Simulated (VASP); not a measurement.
Runs of VASP 6.6.1 on WO3. Symmetry: Pm-3m, No. 221, cubic system. Conventional cell: a = 3.806 Å, b = 3.806 Å, c = 3.806 Å, α = 90.00°, β = 90.00°, γ = 90.00°. W (site symmetry m-3m) is surrounded by 6 O at 1.90 Å. O (site symmetry 4/mmm) is surrounded by 2 W at 1.90 Å. The cell comes from a database or a generator and needn't be the stable form of this composition.

```csv
task,cell,k mesh,cutoff (eV),smearing,gap on the mesh (eV),pressure (GPa),relaxed volume (Å³/atom)
single point,cell and atoms relaxed tightly for response,10 × 10 × 10,520,gaussian 0.01 eV,0.56,1.8,-
single point,"Pm-3m, 13.79 Å³/atom",6 × 6 × 6,520,gaussian 0.1 eV,0.54,0.4,-
electric field gradients,"Pm-3m, 13.71 Å³/atom",10 × 10 × 10,520,gaussian 0.01 eV,0.56,1.8,-
relaxation of cell and atoms,relaxed,10 × 10 × 10,600,gaussian 0.02 eV,0.55,0.0,13.80
single point,"Pm-3m, 13.71 Å³/atom",10 × 10 × 10,520,gaussian 0.02 eV,0.56,(a),-
relaxation of cell and atoms,relaxed from: cell and atoms relaxed tightly for response,10 × 10 × 10,600,gaussian 0.01 eV,0.55,0.0,13.80
```

Alike in all rows: level PBEsol; potentials or basis VASP PAW PBE potentials, release 64 (W_sv, O); no spin polarisation.

Question: Estimate the missing entries.

Answer: (a) 1.7.

Caveats: the PAW data sets were made with another functional, which shifts forces and pressure a little; spin-orbit coupling is left out, which moves the levels of the heavy elements.

A k mesh can miss the band edges, and the runs leave out spin-orbit coupling on W.

Time and hardware: 6 timed runs behind this (inputs of 4 atoms) needed 13 to 67 s of wall time each (median 29 s), on one MPI rank of Intel Xeon 6975P-C (Granite Rapids). Among them: PBEsol single point (3 runs), 13 to 27 s each; PBEsol cell relaxation (2 runs), 55 to 67 s each. Launch command: `mpirun -np 1 vasp_std > vasp.out`. Each time covers all that its run computed. The hosts were shared, so the times are rough.
